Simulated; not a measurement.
AlIr: the effect of functional

Crystal: AlIr.

```xyz
2
Lattice="2.9541 0.0000 0.0000 0.0000 2.9541 0.0000 0.0000 0.0000 2.9541" Properties=species:S:1:pos:R:3 pbc="T T T"
Ir    1.4770    1.4770    1.4770
Al    0.0000    0.0000    0.0000
```

The cell comes from a database or a generator and needn't be the stable form of this composition.

The cell isn't the ideal one: volume scaled by 0.96.

Alike in all runs:

- Program: an electronic-structure code
- Task: single point
- Potentials or basis: all-electron LAPW, scalar-relativistic
- Cutoff: 256 eV (chosen from the basis error)
- Basis error allowed: 0.001 eV/atom
- k mesh: 9 × 9 × 9
- Occupations: fermi-dirac, width 0.05 eV
- Spin: no spin polarisation

Q: One run gave: pressure 3.9 GPa. Which functional did it use?
A. LDA
B. r2SCAN
C. PBEsol

A: A.

| functional | pressure (GPa) |
| --- | --- |
| LDA | 3.9 |
| PBEsol | 9.2 |
| r2SCAN | 10.7 |

Runs at the PBE level aren't shown here.

Wall-clock times with 2 atoms in the input: PBEsol single point, 8.4 s; LDA single point, 9.4 s; r2SCAN single point, 12 s. They ran on one thread of Intel Xeon at 2.7 GHz. This isn't a like-for-like benchmark. The hosts were shared, so the times are rough. The program was a development build.
